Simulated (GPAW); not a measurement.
Al:

```
CELL_PARAMETERS angstrom
0.00000 2.02481 2.02481
2.02481 0.00000 2.02481
2.02481 2.02481 0.00000
ATOMIC_POSITIONS crystal
Al 0.00000 0.00000 0.00000
```

* Program: GPAW 26.7.0
* Task: relaxation of cell and atoms
* Functional: LDA
* Potentials or basis: the program's PAW data sets (release 1.2.1) made for this functional
* Cutoff: 600 eV
* Basis: pw
* k mesh: 11 × 11 × 11
* Occupations: fermi-dirac, width 0.05 eV
* Spin: no spin polarisation

At the start: pressure -3.5 GPa; volume 16.60 Å³/atom.

Problem. How do energy, volume and symmetry change on relaxing?

Solution. Over 4 steps the energy falls by 8.5 meV/atom and the volume is 15.86 Å³/atom (-4.5 %); space group Fm-3m (No. 225, to 0.05 Å).

Step by step:
| step | energy change (eV) | largest force (eV/Å) | pressure (GPa) | volume (Å³) |
| --- | --- | --- | --- | --- |
| 1 | 0.0000 | 0.0000 | -3.52 | 16.60 |
| 2 | -0.0048 | 0.0000 | -2.40 | 16.35 |
| 3 | -0.0085 | 0.0000 | 0.16 | 15.83 |
| 4 | -0.0085 | 0.0000 | -0.01 | 15.86 |

Final structure:
```yaml
crystal:
  lattice:
    - [0.00000, 1.99426, 1.99426]
    - [1.99426, 0.00000, 1.99426]
    - [1.99426, 1.99426, 0.00000]
  atoms:
    - { symbol: Al, position: [0.00000, 0.00000, 0.00000] }
```

The cell as given is a measured one (16.60 Å³/atom); LDA puts the equilibrium volume -4.5 % from it, thermal expansion not counted.

Caveat: the real-space grid changes only in steps as the cell moves.

The LDA cell relaxation behind this needed 18 s of wall time on one thread of Arm Neoverse V1. The host was shared with other jobs.
